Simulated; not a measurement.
# Competing collinear orders in Fe (Im-3m)

```xyz
2
Lattice="-1.4430 1.4430 1.4430 1.4430 -1.4430 1.4430 2.8860 2.8860 0.0000" Properties=species:S:1:pos:R:3 pbc="T T T"
Fe    0.0000    0.0000    0.0000
Fe    1.4430    1.4430    1.4430
```

Geometry: a structure as deposited in COD (the entry's cell lengths or inner coordinates differ somewhat from later room-temperature determinations), repeated to hold the magnetic orders; nothing is relaxed.

Functional, mesh and filling: r²SCAN, 11×11×7 k mesh, Fermi–Dirac smearing of 0.05 eV. PAW means the program on its default frozen-core files; LAPW is all-electron LAPW. Site moments are integrated in spheres about the atoms, whose radii differ between the methods. Start moments of the first PAW run (μB): Fe1 3, Fe2 3.

Energies count from the run that starts all moments parallel. Patterns list the atoms that start with 0.5 μB or more.

| start | ΔF PAW (meV/atom) | ΔF LAPW (meV/atom) | largest moment, PAW (μB) | M, PAW (μB/cell) | order at the end, PAW | P, PAW (GPa) |
| --- | --- | --- | --- | --- | --- | --- |
| Fe1↑, Fe2↑ | 0.0 | 0.0 | ? | 5.28 | kept | -4.3 |
| Fe1↑, Fe2↓ | +365.8 | +361.0 | 2.64 | 0.00 | kept | -4.6 |
| no spin polarisation | ? | – | 0.00 | 0.00 | – | -34.3 |

Question: What belongs in the row "Fe1↑, Fe2↑", column "largest moment, PAW (μB)"?

Answer: 2.81.

Question: What belongs in the row "no spin polarisation", column "ΔF PAW (meV/atom)"?

Answer: +1280.9.

Question: Map the PAW energies of the orders that kept their pattern on E = −Σ J s_i s_j over ordered pairs, with couplings only between Fe atoms 2.50 Å apart. What J follows?

Answer: Per Fe atom, ΔE = Σ J·(n_parallel state − n_order), where n is the mean of Σ s_i s_j over a shell: Fe1↑, Fe2↓ has ΔE = +365.8 meV and Δn = 8.0. This gives J(2.50 Å) = +45.73 meV, which fits exactly since there are as many orders as couplings. All other shells are lumped into these numbers, so they are effective couplings.

The lowest of these ends as follows. Site moments (μB): Fe1 2.81, Fe2 2.81. Cell moment 5.28 μB. Orders of other supercells weren't tried and can lie lower.

The PAW files were made with PBE; the program remakes their cores once for the run's functional and then keeps them frozen. This cell lies far from its zero-pressure volume, so the numbers describe the cell as given rather than the relaxed compound. The runs typed with the search for lower states off end where their start leads. r²SCAN is known to give itinerant transition metals moments and polarisation energies that are too large. None of this fixes the real material's magnetic order: only patterns that fit the cell were computed, at zero temperature, with a functional that can overstate moments.

Timing: 5 timed runs behind this (inputs of 2 atoms) took 6.1 to 57 s of wall time each (median 13 s), on one thread of Intel Xeon 6975P-C (Granite Rapids). Launch command: `dft run input.yaml --threads 1 --pin off --max-ram 3072MiB --backend cpu --events-out ev --progress --plain --runs-dir out`. The hosts were shared with other jobs. The program was a development build.
